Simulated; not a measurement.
Bands of TlF

```xyz
2
Lattice="-1.8855 1.8855 3.0575 1.8855 -1.8855 3.0575 1.8855 1.8855 -3.0575" Properties=species:S:1:pos:R:3 pbc="T T T"
Tl    0.0000    0.0000    0.0000
F     0.0000    0.0000    3.0575
```

Atom numbers follow the list: Tl1, F2.

The geometry is COD entry 1542071, unchecked; take it as a test cell.

No spin–orbit coupling, which matters for the heavy atoms here.

All numbers below come from an electronic-structure code, DFT, PBE, all-electron LAPW, scalar-relativistic.

Sampling and basis: a Γ-centred 10×10×10 k mesh, Fermi–Dirac smearing of 0.02 eV, basis error target 0.25 meV/atom, no spin polarisation.

Points in fractions of the reciprocal vectors of this cell: Γ (0, 0, 0), X (0, 0, 0.5), P (0.25, 0.25, 0.25), N (0, 0.5, 0), M (0.5, 0.5, -0.5), S (0.345, 0.655, -0.345), S0 (-0.345, 0.345, 0.345). The path joins them by straight lines in the order Γ–X–P–N–Γ–M–S–S0–Γ; legs that retrace an earlier one aren't tabulated. Energies are in eV from the top of the valence band.

**Question.** Is there a gap, and where are the band edges?

**Answer.** 1.97 eV, direct at N (0, 0.5, 0).

**Question.** List the levels between -8 and 6 eV at the symmetry points.

**Answer.** 
Γ: -4.95, -2.83 (×2), -2.55
X: -3.85, -3.35, -2.80, -2.37, 4.31
P: -3.59 (×2), -3.38, -1.43, 5.06 (×2), 5.42
N: -5.26, -2.50, -2.36, 0.00, 1.97
M: -3.64, -3.04 (×2), -2.91, 3.09
S: -4.65, -3.21, -2.61, -0.68, 3.64, 4.17
S0: -4.65, -3.21, -2.61, -0.68, 3.64, 4.17

The run behind this (2 atoms in its input) took 27 s on one thread of Intel Xeon 6975P-C (Granite Rapids). Command: `dft run input.yaml --threads 1 --pin off --max-ram 2048MiB --backend cpu --events-out ev --progress --plain --runs-dir out`. The host was shared, so the time is rough. The program was a development build.
